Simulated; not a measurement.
# Fe2B (I4/mcm): reference runs

Reference runs on Fe2B: the cell as given and a disturbed copy.

Everything below comes from runs of the program. Logs are shortened: lines on timing, memory, paths and dates and some standing lists are left out, and cuts for length are marked.

## 1. The structure

Symmetry: I4/mcm, No. 140, tetragonal system. The conventional cell has a = 5.099 Å, b = 5.099 Å, c = 4.240 Å, α = 90.00°, β = 90.00°, γ = 90.00°. Fe (site symmetry m2m) has 4 B at 2.18 Å and 3 Fe at 2.41 to 2.43 Å as nearest neighbours. Around B (site symmetry 422) lie 2 B at 2.12 Å and 8 Fe at 2.18 Å.

## 2. Single point, PBE, collinear spin, ferromagnetic start

The input, input.yaml:

```yaml
crystal:
  lattice:
    - [-2.5495, 2.5495, 2.12]
    - [2.5495, -2.5495, 2.12]
    - [2.5495, 2.5495, -2.12]
  atoms:
    - { symbol: Fe, position: [0.667, 0.833, 0.5], spin: 3.0 }
    - { symbol: Fe, position: [0.833, 0.333, 0.166], spin: 3.0 }
    - { symbol: Fe, position: [0.333, 0.167, 0.5], spin: 3.0 }
    - { symbol: Fe, position: [0.167, 0.667, 0.834], spin: 3.0 }
    - { symbol: B, position: [0.25, 0.25, 0.0] }
    - { symbol: B, position: [0.75, 0.75, 0.0] }
hamiltonian:
  xc: pbe
  pseudopotentials: { kind: paw }
magnetization:
  spin_polarized: true
kpoints:
  mp_grid: { grid: [8, 8, 8] }
scf:
  occupations: { method: fermi_dirac, width: 0.05 }
output:
  forces: true
  stress: true
  eigenvalues: true
```

Potentials or basis: built-in PAW.

Run with:

```console
$ dft run input.yaml --threads 2 --pin off --max-ram 5120MiB --backend cpu --events-out ev --progress --plain --runs-dir out
```

Output:

```text
Warning: RAYON_NUM_THREADS=2 ignored (pool sized by the plan → 2); use --threads N
Engine: dft, aarch64-unknown-linux-gnu
Pseudopotentials: kind: paw
Pseudopotential: Fe, paw, valence charge 16, recommended cutoff 420 eV (normal), Fe.paw
Pseudopotential: B, paw, valence charge 3, recommended cutoff 420 eV (normal), B.paw
Functional definition: PBE
  parameter kappa = 0.804
  parameter beta = 0.06672455060314922
  exchange = pbe_x(kappa = kappa, mu = beta*pi^2/3)
  correlation = pbe_c(beta = beta)
Crystal: 6 atoms, lattice volume = 55.120 Å³
Basis set: ecut = 420 eV, 1039 PW (Γ), exchange–correlation on 60×60×60 points (8 copies of the dense FFT grid, shifted against one another)
Bands: 50, of which v1, the nominal top of the filled ones, is band 35 counted from 1 (34 counted from 0)
Symmetry: 16 space group operations
Space group: I4/mcm (ITA 140), of the structure as read, at distance tolerance 3.8e-5 Å
Magnetic group: BNS 140.541 (UNI 1201), of the structure as read, at distance tolerance 3.8e-5 Å
k-points: 59 of 512
Non-local potential: Fe, projectors of the file, l = 0: 3, l = 1: 2, l = 2: 3, l = 3: 1
Non-local potential: B, projectors of the file, l = 0: 2, l = 1: 2, l = 2: 1
PAW form: soft (Blöchl's): semilocal exchange-correlation on the pseudo side does not see the compensation charge
PAW one-centre angular grid: Fe, 590 points (default); XC on 64 Gauss nodes
PAW one-centre angular grid: B, 110 points (default); XC on 64 Gauss nodes
Initial density: superposition of atomic densities (chi_scale 0.1, normalization cell)
Starting moments: Σ|m| = 12 μB on 4 of 6 sites
Initial wavefunctions: pseudopotential atomic-orbital guess
Functional: x = pbe(κ = 0.804, μ = 0.2195149727645171), c = pbe(β = 0.06672455060314922)
SCF iter   1: F=—  HF=-18238.111596 eV  |F-HF|=—  |Δ(HF+E_count)|=         —  Δρ=1.65e-1 (↑1.65e-1 ↓4.86e-2)  dr2=1.38e1  dr2_m=3.86e0  M=7.367 μB ∫|m|=7.916 μB  β_m=0.30  ethr=3.10e-3  ⟨swp⟩=5.7  Hψ=19174  notcnv=0  defer=7
Mixer restart at iter 1: flushing history
preconditioner: auto → Kerker (q_TF=auto, 2.839 Å⁻¹)  [metal: Δε(μ)=0.003 eV  Ē_g=8.709 eV  σ=0.050 eV  W_gap=0.02  n_scr=16 (ndim 8)  ℏωp=30.8 eV  f_vac=0.000  D(μ)=6.10/eV (n_scr^D=70)]
spin=Collinear: Kerker preconditioning applied to the charge; magnetization (m = ρ↑ − ρ↓) channel mixes plain (no charge-response kernel on spin).
SCF iter   2: F=—  HF=-18233.291445 eV  |F-HF|=—  |Δ(HF+E_count)|=    4.82e0  Δρ=4.94e-2 (↑4.94e-2 ↓2.61e-2)  dr2=1.60e0  dr2_m=4.60e-1  M=8.330 μB ∫|m|=8.993 μB  β_m=0.36  ethr=3.10e-3  ⟨swp⟩=3.5  Hψ=11756  notcnv=0  defer=598
SCF iter   3: F=—  HF=-18233.963124 eV  |F-HF|=—  |Δ(HF+E_count)|=   6.72e-1  Δρ=2.06e-2 (↑1.67e-2 ↓2.06e-2)  dr2=8.21e-2  dr2_m=1.40e-1  M=8.239 μB ∫|m|=9.003 μB  β_m=0.58  ethr=2.29e-3  ⟨swp⟩=2.0  Hψ=7570  notcnv=0  defer=595
SCF iter   4: F=—  HF=-18235.338726 eV  |F-HF|=—  |Δ(HF+E_count)|=         —  Δρ=1.74e-2 (↑8.95e-3 ↓1.74e-2)  dr2=8.36e-2  dr2_m=7.75e-2  M=7.824 μB ∫|m|=8.692 μB  β_m=0.58  ethr=1.17e-4  ⟨swp⟩=3.0  Hψ=12039  notcnv=0  defer=606
Mixer restart at iter 4: flushing history
SCF iter   5: F=—  HF=-18235.579509 eV  |F-HF|=—  |Δ(HF+E_count)|=   2.41e-1  Δρ=1.25e-2 (↑5.98e-3 ↓1.25e-2)  dr2=5.78e-2  dr2_m=3.70e-2  M=7.700 μB ∫|m|=8.588 μB  β_m=0.59  ethr=1.17e-4  ⟨swp⟩=2.3  Hψ=8267  notcnv=0  defer=616
SCF iter   6: F=—  HF=-18235.643942 eV  |F-HF|=—  |Δ(HF+E_count)|=   6.44e-2  Δρ=4.08e-3 (↑4.08e-3 ↓1.40e-3)  dr2=3.34e-3  dr2_m=2.51e-3  M=7.509 μB ∫|m|=8.410 μB  β_m=0.80  ethr=8.26e-5  ⟨swp⟩=2.3  Hψ=9701  notcnv=0  defer=636
SCF iter   7: F=—  HF=-18235.646162 eV  |F-HF|=—  |Δ(HF+E_count)|=   2.22e-3  Δρ=7.40e-4 (↑5.55e-4 ↓7.40e-4)  dr2=9.25e-5  dr2_m=1.79e-4  M=7.522 μB ∫|m|=8.421 μB  β_m=0.78  ethr=4.78e-6  ⟨swp⟩=2.1  Hψ=11159  notcnv=0  defer=617
SCF iter   8: F=—  HF=-18235.647069 eV  |F-HF|=—  |Δ(HF+E_count)|=   9.06e-4  Δρ=1.02e-3 (↑1.02e-3 ↓9.23e-4)  dr2=1.45e-3  dr2_m=4.58e-6  M=7.521 μB ∫|m|=8.418 μB  β_m=0.78  ethr=1.32e-7  ⟨swp⟩=2.0  Hψ=10501  notcnv=0  defer=617
SCF iter   9: F=—  HF=-18235.647263 eV  |F-HF|=—  |Δ(HF+E_count)|=   1.95e-4  Δρ=4.51e-4 (↑4.51e-4 ↓4.39e-4)  dr2=3.31e-4  dr2_m=6.89e-7  M=7.530 μB ∫|m|=8.427 μB  β_m=0.89  ethr=1.32e-7  ⟨swp⟩=2.1  Hψ=10147  notcnv=0  defer=617
SCF iter  10: F=—  HF=-18235.647275 eV  |F-HF|=—  |Δ(HF+E_count)|=   1.21e-5  Δρ=9.76e-5 (↑9.76e-5 ↓7.20e-5)  dr2=1.05e-5  dr2_m=9.79e-8  M=7.535 μB ∫|m|=8.432 μB  β_m=0.94  ethr=1.32e-7  ⟨swp⟩=2.2  Hψ=9089  notcnv=0  defer=617
SCF iter  11: F=—  HF=-18235.647272 eV  |F-HF|=—  |Δ(HF+E_count)|=   3.07e-6  Δρ=1.24e-5 (↑5.28e-6 ↓1.24e-5)  dr2=1.40e-7  dr2_m=2.26e-8  M=7.536 μB ∫|m|=8.433 μB  β_m=0.97  ethr=1.49e-8  ⟨swp⟩=2.3  Hψ=8270  notcnv=0  defer=617
SCF iter  12: F=—  HF=-18235.647272 eV  |F-HF|=—  |Δ(HF+E_count)|=   2.45e-8  Δρ=3.69e-6 (↑1.85e-6 ↓3.69e-6)  dr2=1.85e-8  dr2_m=6.23e-10  M=7.536 μB ∫|m|=8.433 μB  β_m=0.99  ethr=2.00e-10  ⟨swp⟩=2.2  Hψ=8333  notcnv=0  defer=617
SCF iter  13: F=-18235.647272 eV  HF=-18235.647272 eV  |F-HF|=4.91e-10  |Δ(HF+E_count)|=  9.06e-10  Δρ=5.79e-7 (↑4.48e-7 ↓5.79e-7)  dr2=5.40e-10  dr2_m=4.31e-12  M=7.535 μB ∫|m|=8.433 μB  ethr=2.64e-11  ⟨swp⟩=7.1  Hψ=21001  notcnv=0
SCF 1 converged in 13 iterations: F = -18235.647272 eV  dr2 = 5.40e-10
SCF converged after 13 iterations
Magnetization: 7.5355 μB (38.7677 up, 31.2323 down)
Absolute magnetization: 8.4333 μB (∫|ρ↑−ρ↓|, with the PAW one-centre terms)
Spin contamination: 0.1499 ħ² per cell (⟨S²⟩ above its minimum at these occupations)
Per-site moments (μB) at R_I (Å): [(1.934165356804513, 0.8972989518271667), (1.9341653568045136, 0.8972989518271667), (1.9341653568045125, 0.8972989518271667), (1.9341653568045138, 0.8972989518271665), (-0.12354304114342383, 0.8745000000000002), (-0.12354304114342393, 0.8745000000000002)]
Free energy (F): -18235.647272 eV
Harris-Foulkes:  -18235.647272 eV  (|F-HF|=4.91e-10)
Internal energy: -18235.610734 eV  (E = F + TS)
E sigma→0 (E₀):  -18235.629003 eV
Entropy (-TS):   -0.036538 eV (-6.090 meV/atom)
Fermi energy:    18.358482 eV
--- Per-component energies (eV) ---
  E_band       = -814.530976
  E_kinetic    = 1503.016416
  E_local      = -8788.479740  (includes V_loc(G=0)·N_el)
  E_nonlocal   = 887.225695
  E_hartree    = 3730.849575
  E_xc         = -539.263645
  E_vxc        = -688.322250  (∫ρ·V_xc dr)
  E_paw        = -5615.958618  (= ΣΔE_a)
  E_vpaw       = -1189.671453  (= ΣTr[D̂ρ^β])
  E_aug_tail   = 0.003836  (compensation charges beyond the density's cutoff)
  E_ewald      = -9413.004252
  E_smearing   = -0.036538  (= −TS)
  E_closure    = 0.000000  (closes the sum)
  Σ components = -18235.647272   (vs F -18235.647272, Δ=0.00e0)
--- Forces (eV/Å), atoms counted from 1 ---
  atom   1  Fe     0.00583760    -0.00583760     0.00000000
  atom   2  Fe     0.00583760     0.00583760     0.00000000
  atom   3  Fe    -0.00583760     0.00583760     0.00000000
  atom   4  Fe    -0.00583760    -0.00583760     0.00000000
  atom   5  B     -0.00000000     0.00000000     0.00000000
  atom   6  B      0.00000000     0.00000000     0.00000000
  max |Σ_I F_I| component: 3.47e-17 eV/Å
--- Stress (GPa, compression-positive) ---
       -5.718609       0.000000       0.000000
        0.000000      -5.718609       0.000000
        0.000000       0.000000      -3.286643
  P = ⅓ Tr σ = -4.9080 GPa (-49.080 kbar)
--- Band table (eV; the first three rows and the last of 118) ---
  k-point 0 ↑: bands = ["-69.9046", "-69.8638", "-69.8245", "-69.8245", "-36.0402", "-36.0402", "-36.0126", "-36.0126", "-36.0078", "-35.9518", "-35.9454", "-35.8957", "-35.8479", "-35.7561", "-35.6929", "-35.6929", "6.1981", "11.7080", "13.3772", "13.3776", "13.7498", "13.7498", "14.3431", "14.5267", "14.5267", "14.6951", "14.6951", "15.0261", "15.8814", "15.9954", "16.3608", "16.4988", "16.4988", "16.7337", "17.3219", "17.3219", "17.7392", "18.7214", "19.8021", "19.8021", "21.2908", "21.2908", "22.4879", "22.5401", "23.4920", "26.6728", "27.0437", "27.0437", "27.3995", "29.3363"]
  k-point 1 ↑: bands = ["-69.9023", "-69.8640", "-69.8266", "-69.8245", "-36.0429", "-36.0408", "-36.0178", "-36.0126", "-36.0023", "-35.9496", "-35.9419", "-35.8948", "-35.8409", "-35.7578", "-35.7015", "-35.6935", "6.3505", "11.7744", "12.8854", "13.0383", "14.0376", "14.0633", "14.3943", "14.4560", "14.4997", "14.5959", "14.7375", "14.9791", "15.9307", "16.0217", "16.3271", "16.3607", "16.4347", "16.8852", "17.3114", "17.4012", "17.7470", "18.6405", "19.2102", "19.8906", "21.0707", "21.1189", "22.6953", "22.9446", "24.2326", "26.1389", "27.2609", "27.7335", "28.1467", "29.4155"]
  k-point 2 ↑: bands = ["-69.8964", "-69.8642", "-69.8322", "-69.8245", "-36.0436", "-36.0383", "-36.0293", "-36.0126", "-35.9929", "-35.9595", "-35.9282", "-35.8880", "-35.8240", "-35.7632", "-35.7228", "-35.6949", "6.7768", "11.9585", "12.0591", "12.6451", "13.9023", "14.3185", "14.3458", "14.4351", "14.5301", "14.6535", "14.8488", "14.9452", "16.0425", "16.1343", "16.1666", "16.2672", "16.3587", "17.0503", "17.2623", "17.5373", "17.7622", "18.3888", "18.6030", "19.9426", "20.5940", "20.8842", "22.9242", "23.8075", "25.0458", "26.4188", "27.8173", "28.4979", "28.7629", "29.0607"]
  k-point 58 ↓: bands = ["-67.5305", "-67.5305", "-67.5142", "-67.5103", "-33.8710", "-33.8160", "-33.7696", "-33.7696", "-33.6993", "-33.6657", "-33.6627", "-33.5080", "-33.4703", "-33.4703", "-33.4518", "-33.4518", "8.7395", "11.4678", "11.9893", "11.9893", "13.7234", "14.9940", "14.9940", "15.2109", "16.1160", "16.8345", "17.1265", "17.1265", "17.1552", "17.1734", "17.9051", "18.3132", "18.5695", "18.5695", "19.1996", "19.6977", "19.6977", "19.7301", "20.0399", "20.0399", "20.1508", "21.4308", "25.3941", "25.3941", "27.1348", "28.9225", "29.8180", "29.8180", "30.2301", "31.1606"]
```

It took 13 s on 2 threads of Arm Neoverse V2, shared host; peak memory 0.58 GiB.

What came out:

- Free energy: -18235.6473 eV
- Pressure: -4.9 GPa
- Largest force: 0.008 eV/Å
- Band gap on the k mesh: none (metal or under the smearing width)
- Net moment: 7.54 μB per cell
- Absolute moment: 8.43 μB per cell
- Site moments: Fe +1.93; B -0.12 μB

Forces on the atoms (eV/Å):
```
Fe   0.006 -0.006  0.000
Fe   0.006  0.006  0.000
Fe  -0.006  0.006  0.000
Fe  -0.006 -0.006  0.000
B    0.000  0.000  0.000
B    0.000  0.000  0.000
```

Stress tensor (GPa, compression positive):
```
-5.72  0.00  0.00
 0.00 -5.72  0.00
 0.00  0.00 -3.29
```

Levels at points of the mesh, in eV from the Fermi level:
Spin up:
```tsv
k point	band 37	band 38	band 39	band 40	band 41	band 42
(0.00, 0.00, 0.00)	-0.62	0.36	1.44	1.44	2.93	2.93
(0.00, 0.00, -0.50)	-0.59	-0.43	0.65	1.20	1.65	2.34
(0.00, -0.50, 0.00)	-0.72	-0.72	-0.39	-0.39	1.99	1.99
(-0.50, -0.50, -0.50)	-0.77	-0.40	-0.38	-0.19	-0.19	1.55
```
Spin down:
| k point | band 27 | band 28 | band 29 | band 30 | band 31 | band 32 | band 33 | band 34 | band 35 | band 36 |
| --- | --- | --- | --- | --- | --- | --- | --- | --- | --- | --- |
| (0.00, 0.00, 0.00) | -2.48 | -2.09 | -0.69 | -0.41 | -0.18 | 0.21 | 0.21 | 0.54 | 0.87 | 0.87 |
| (0.00, 0.00, -0.50) | -1.98 | -1.75 | -0.49 | -0.46 | -0.43 | 0.02 | 0.17 | 0.37 | 1.08 | 1.37 |
| (0.00, -0.50, 0.00) | -1.83 | -1.83 | -1.40 | -1.40 | 0.11 | 0.11 | 0.86 | 0.86 | 1.03 | 1.03 |
| (-0.50, -0.50, -0.50) | -1.23 | -1.23 | -1.20 | -1.19 | -0.45 | -0.05 | 0.21 | 0.21 | 0.84 | 1.34 |

## 3. Single point, PBE, collinear spin, ferromagnetic start (atoms moved at random, drawn with an rms of 0.05 Å)

The input, input.yaml:

```yaml
crystal:
  lattice:
    - [-2.5495, 2.5495, 2.12]
    - [2.5495, -2.5495, 2.12]
    - [2.5495, 2.5495, -2.12]
  atoms:
    - { symbol: Fe, position: [0.654627, 0.826251, 0.492092], spin: 3.0 }
    - { symbol: Fe, position: [0.832045, 0.327483, 0.170539], spin: 3.0 }
    - { symbol: Fe, position: [0.32253, 0.163525, 0.500117], spin: 3.0 }
    - { symbol: Fe, position: [0.176766, 0.689306, 0.845836], spin: 3.0 }
    - { symbol: B, position: [0.252782, 0.254035, -0.005707] }
    - { symbol: B, position: [0.750192, 0.750443, -0.001114] }
hamiltonian:
  xc: pbe
  pseudopotentials: { kind: paw }
magnetization:
  spin_polarized: true
kpoints:
  mp_grid: { grid: [8, 8, 8] }
scf:
  occupations: { method: fermi_dirac, width: 0.05 }
output:
  forces: true
  stress: true
  eigenvalues: true
```

Potentials or basis: built-in PAW.

Run with:

```console
$ dft run input.yaml --threads 2 --pin off --max-ram 5120MiB --backend cpu --events-out ev --progress --plain --runs-dir out
```

Output:

```text
Warning: RAYON_NUM_THREADS=2 ignored (pool sized by the plan → 2); use --threads N
[... 9 set-up lines as earlier in the session ...]
Crystal: 6 atoms, lattice volume = 55.120 Å³
Basis set: ecut = 420 eV, 1039 PW (Γ), exchange–correlation on 60×60×60 points (8 copies of the dense FFT grid, shifted against one another)
Bands: 50, of which v1, the nominal top of the filled ones, is band 35 counted from 1 (34 counted from 0)
Symmetry: 1 space group operations
Space group: P1 (ITA 1), of the structure as read, at distance tolerance 3.8e-5 Å
Magnetic group: BNS 1.1 (UNI 1), of the structure as read, at distance tolerance 3.8e-5 Å
k-points: 260 of 512 (time reversal used)
[... 6 set-up lines as earlier in the session ...]
Starting moments: Σ|m| = 12 μB on 4 of 6 sites
[... 2 set-up lines as earlier in the session ...]
[... 27 lines left out ...]
Internal energy: -18235.547701 eV  (E = F + TS)
E sigma→0 (E₀):  -18235.566062 eV
Entropy (-TS):   -0.036722 eV (-6.120 meV/atom)
Fermi energy:    18.353466 eV
--- Per-component energies (eV) ---
  E_band       = -814.812721
  E_kinetic    = 1503.500467
  E_local      = -8792.714228  (includes V_loc(G=0)·N_el)
  E_nonlocal   = 887.279755
  E_hartree    = 3732.692305
  E_xc         = -539.356200
  E_vxc        = -688.444038  (∫ρ·V_xc dr)
  E_paw        = -5616.034142  (= ΣΔE_a)
  E_vpaw       = -1189.805361  (= ΣTr[D̂ρ^β])
  E_aug_tail   = 0.003743  (compensation charges beyond the density's cutoff)
  E_ewald      = -9410.919401
  E_smearing   = -0.036722  (= −TS)
  E_closure    = 0.000000  (closes the sum)
  Σ components = -18235.584424   (vs F -18235.584424, Δ=0.00e0)
--- Forces (eV/Å), atoms counted from 1 ---
  atom   1  Fe     0.25604699     0.30142122     0.17062732
  atom   2  Fe     0.19432018    -0.20191411     0.49653478
  atom   3  Fe    -0.10557316     0.06171964     0.38003759
  atom   4  Fe    -0.65798291    -0.05894563    -0.77583992
  atom   5  B      0.33139945    -0.05993130    -0.09031157
  atom   6  B     -0.01821715    -0.04234945    -0.18105046
  max |Σ_I F_I| component: 6.60e-6 eV/Å
--- Stress (GPa, compression-positive) ---
       -4.567918      -0.134119       0.626837
       -0.134117      -5.836063       0.534362
        0.626837       0.534363      -2.352302
  P = ⅓ Tr σ = -4.2521 GPa (-42.521 kbar)
--- Band table (eV; the first three rows and the last of 520) ---
  k-point 0 ↑: bands = ["-69.9096", "-69.8715", "-69.8246", "-69.8068", "-36.0513", "-36.0442", "-36.0346", "-36.0175", "-35.9986", "-35.9440", "-35.9354", "-35.8886", "-35.8398", "-35.7508", "-35.6962", "-35.6878", "6.1899", "11.6729", "13.3568", "13.3684", "13.6844", "13.8269", "14.3503", "14.4905", "14.5754", "14.6904", "14.7380", "15.0343", "15.8404", "15.9813", "16.3928", "16.4454", "16.5634", "16.7011", "17.3159", "17.3416", "17.7504", "18.7031", "19.7274", "19.7994", "21.2259", "21.2782", "22.5309", "22.5556", "23.5210", "26.6281", "26.9423", "27.1395", "27.5219", "29.3516"]
  k-point 1 ↑: bands = ["-69.9076", "-69.8721", "-69.8246", "-69.8082", "-36.0531", "-36.0466", "-36.0349", "-36.0169", "-35.9951", "-35.9413", "-35.9352", "-35.8873", "-35.8337", "-35.7524", "-35.7001", "-35.6925", "6.3420", "11.7398", "12.8777", "13.0276", "14.0197", "14.0655", "14.4006", "14.4500", "14.5421", "14.6178", "14.7502", "14.9894", "15.8884", "16.0127", "16.3125", "16.3866", "16.4383", "16.8725", "17.3093", "17.4128", "17.7555", "18.6273", "19.1648", "19.8694", "21.0260", "21.1075", "22.7179", "22.9510", "24.2569", "26.1244", "27.2769", "27.7529", "28.1928", "29.4276"]
  k-point 2 ↑: bands = ["-69.9022", "-69.8737", "-69.8247", "-69.8118", "-36.0545", "-36.0467", "-36.0379", "-36.0168", "-35.9884", "-35.9479", "-35.9270", "-35.8808", "-35.8189", "-35.7572", "-35.7180", "-35.6959", "6.7672", "11.9212", "12.0639", "12.6314", "13.8976", "14.2935", "14.3629", "14.4608", "14.5494", "14.6579", "14.8555", "14.9721", "16.0205", "16.1220", "16.1489", "16.2574", "16.3789", "17.0413", "17.2640", "17.5397", "17.7624", "18.3488", "18.5993", "19.9174", "20.5715", "20.8817", "22.9323", "23.8057", "25.0336", "26.4467", "27.8264", "28.5156", "28.7503", "29.0920"]
  k-point 259 ↓: bands = ["-67.5499", "-67.5389", "-67.5135", "-67.5087", "-33.8858", "-33.8329", "-33.7802", "-33.7709", "-33.7037", "-33.6810", "-33.6637", "-33.5054", "-33.4799", "-33.4695", "-33.4603", "-33.4552", "8.7364", "11.4554", "11.9677", "11.9886", "13.7148", "14.8995", "15.0094", "15.2281", "16.1075", "16.8428", "17.0326", "17.1060", "17.1976", "17.2485", "17.8787", "18.3205", "18.5003", "18.6681", "19.1823", "19.5367", "19.7161", "19.7945", "20.0340", "20.0641", "20.1561", "21.4505", "25.3539", "25.4813", "27.1218", "28.8941", "29.7398", "29.8604", "30.2540", "31.1239"]
```

Wall time 1.7 min (2 threads of Arm Neoverse V2, shared host); peak memory 1.2 GiB.

Results:

| Quantity | Value |
| --- | --- |
| Free energy | -18235.5844 eV |
| Pressure | -4.3 GPa |
| Largest force | 1.019 eV/Å |
| Band gap on the k mesh | none (metal or under the smearing width) |
| Net moment | 7.52 μB per cell |
| Absolute moment | 8.40 μB per cell |
| Site moments | Fe +1.94, +1.96, +1.90, +1.87; B -0.12 μB |

Forces in eV/Å, atoms in the order of the input:
```
Fe   0.256  0.301  0.171
Fe   0.194 -0.202  0.497
Fe  -0.106  0.062  0.380
Fe  -0.658 -0.059 -0.776
B    0.331 -0.060 -0.090
B   -0.018 -0.042 -0.181
```
